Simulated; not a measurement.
# Lu on a Ga site in GaN, calculated

Computed with a plane-wave PAW code (scalar-relativistic, PAW set soft_2): PBE, no spin polarisation, 420 eV cutoff, k-mesh 2×2×2 shifted by half a step.

The relaxed host crystal (Kohn–Sham gap 1.71 eV):

```
Ga N
1.0
     3.21836    0.00000    0.00000
    -1.60918    2.78718    0.00000
     0.00000    0.00000    5.24311
Ga N
2 2
Direct
  0.66667 0.33333 0.49913
  0.33333 0.66667 0.99913
  0.66667 0.33333 0.87587
  0.33333 0.66667 0.37587
```

Supercell of 36 atoms, rows of the matrix [[2,1,1],[-1,1,1],[-1,-2,1]] times the cell vectors; Lu on a Ga site at (0.667, 0.333, 0.499) in fractions of the cell above. Atoms are relaxed at the host's cell.

Task: How does the lattice relax around the defect, and where do the electrons go?

Result: Distances from the Lu atom (Å), by shell of the perfect crystal:

```csv
shell,perfect crystal,"relaxed, charge 0"
4 N,1.97,2.14 (2.14 to 2.16)
12 Ga,3.22,3.25 (3.24 to 3.27)
1 N,3.27,3.23
```

| charge | gap of the cell on the mesh (eV) | carriers |
| --- | --- | --- |
| 0 | 3.18 | none in the bands |

On this mesh the host's own supercell has a gap of 3.09 eV.

Formation energy of the neutral defect: -1.26 eV, taking atoms from and to the elements' standard states (no corrections for gases), so it belongs to those chemical potentials alone.

A negative value doesn't mean that the atoms enter by themselves: with the elements as reservoirs, compounds of them would form first.

Caveats: semilocal functionals make gaps too small, which shifts levels too; small supercell, so energies and levels can be off by tenths of an eV; the atoms kept the symmetry of the start, so a distorted state could lie lower.

Time and hardware: 4 of the runs behind this (inputs of 4 to 36 atoms) took 1.5 to 37 s of wall time each, on 8 threads of Arm Neoverse V1. For example: PBE single point (36 atoms), 3.7 s; PBE cell relaxation (4 atoms), 5.6 s; PBE relaxation (36 atoms), 37 s. Launch command: `dft run input.yaml --threads 8 --pin off --max-ram 16384MiB --backend cpu --events-out ev --progress --plain --runs-dir out`. This isn't a like-for-like benchmark. The machines were shared, so the times are rough. The program was a development build.
